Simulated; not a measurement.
# Spin-resolved density of states of CrSe₂ (C2/m)

Geometry: a structure from the Materials Project; nothing is relaxed.

Settings: LDA, 11×11×3 k mesh, Fermi–Dirac smearing of 0.1 eV. LAPW is all-electron LAPW. Site moments are integrated in spheres about the atoms.

The run was typed so:

```yaml
crystal:
  lattice:
    - [2.9961682516, -1.72888699, 0.0]
    - [2.9961682516, 1.72888699, 0.0]
    - [-0.9536958509, 0.0, 11.7376397644]
  atoms:
    - { symbol: Cr, position: [0.0, 0.0, 0.0], spin: 2.3 }
    - { symbol: Se, position: [0.68672526, 0.68672526, 0.12704565] }
    - { symbol: Se, position: [0.31327474, 0.31327474, 0.87295435] }
magnetization:
  spin_polarized: true
kpoints:
  mp_grid: { grid: [11, 11, 3] }
scf:
  occupations: { method: fermi_dirac, width: 0.1 }
  lower_state_search: "off"
hamiltonian:
  xc: lda
  pseudopotentials: { kind: all_electron, lapw: { basis_error: 0.001 } }
output:
  forces: true
  stress: true
  eigenvalues: false
  populations: true
  dos: { projected: true, de: 0.1, e_range: [-8, 5] }
```

Command: `dft run input.yaml --threads 2 --pin off --max-ram 6144MiB --backend cpu --events-out ev --progress --plain --runs-dir out`

Density of states, smoothed by a Gaussian of 0.15 eV:

| E − E_F (eV) | majority (states/eV/cell) | minority (states/eV/cell) |
| --- | --- | --- |
| -7.00 | 0.00 | 0.00 |
| -6.75 | 0.00 | 0.00 |
| -6.50 | 0.00 | 0.00 |
| -6.25 | 0.00 | 0.00 |
| -6.00 | 0.00 | 0.00 |
| -5.75 | 0.00 | 0.00 |
| -5.50 | 0.08 | 0.00 |
| -5.25 | 0.38 | 0.11 |
| -5.00 | 0.57 | 0.40 |
| -4.75 | 0.81 | 0.57 |
| -4.50 | 1.08 | 0.83 |
| -4.25 | 2.13 | 1.45 |
| -4.00 | 1.64 | 2.06 |
| -3.75 | 0.79 | 1.26 |
| -3.50 | 0.70 | 0.60 |
| -3.25 | 1.56 | 0.48 |
| -3.00 | 2.24 | 0.97 |
| -2.75 | 2.60 | 1.62 |
| -2.50 | 1.73 | 1.65 |
| -2.25 | 1.08 | 1.98 |
| -2.00 | 1.46 | 2.44 |
| -1.75 | 1.64 | 1.86 |
| -1.50 | 1.33 | 1.40 |
| -1.25 | 1.27 | 1.34 |
| -1.00 | 2.04 | 1.23 |
| -0.75 | 2.18 | 0.73 |
| -0.50 | 1.49 | 0.44 |
| -0.25 | 2.18 | 0.25 |
| 0.00 | 2.49 | 0.16 |
| 0.25 | 1.38 | 0.17 |
| 0.50 | 0.69 | 0.52 |
| 0.75 | 0.40 | 1.13 |
| 1.00 | 0.08 | 1.42 |
| 1.25 | 0.31 | 1.03 |
| 1.50 | 1.29 | 2.03 |
| 1.75 | 1.29 | 3.81 |
| 2.00 | 1.39 | 1.90 |
| 2.25 | 2.22 | 0.31 |
| 2.50 | 1.17 | 1.31 |
| 2.75 | 0.27 | 1.48 |
| 3.00 | 0.04 | 1.60 |
| 3.25 | 0.00 | 2.35 |
| 3.50 | 0.00 | 1.03 |
| 3.75 | 0.00 | 0.07 |
| 4.00 | 0.00 | 0.00 |
| 4.25 | 0.00 | 0.00 |
| 4.50 | 0.01 | 0.01 |

Question: What spin moment does the cell carry?

Answer: 2.13 μB. Site moments (μB): Cr1 2.36, Se2 -0.15, Se3 -0.15.

Question: How large is the spin polarisation of the states at the Fermi level?

Answer: (N↑ − N↓)/(N↑ + N↓) = +87 %, from 2.40 and 0.17 states/eV; these are averaged over the run's smearing, not the smoothing of the table, and they move with the mesh.

Löwdin populations of d and f shells (filled inner shells left out):

```csv
shell,up,down
Cr1 3d,3.71,1.24
```

The runs typed with the search for lower states off end where their start leads. None of this fixes the real material's magnetic order: only patterns that fit the cell were computed, at zero temperature, with a functional that can overstate moments.

The run behind this (3 atoms in its input) took 1.9 min on 2 threads of Arm Neoverse V2, with a peak memory of 1.4 GiB. The host was shared, so the time is rough. The program was a development build.
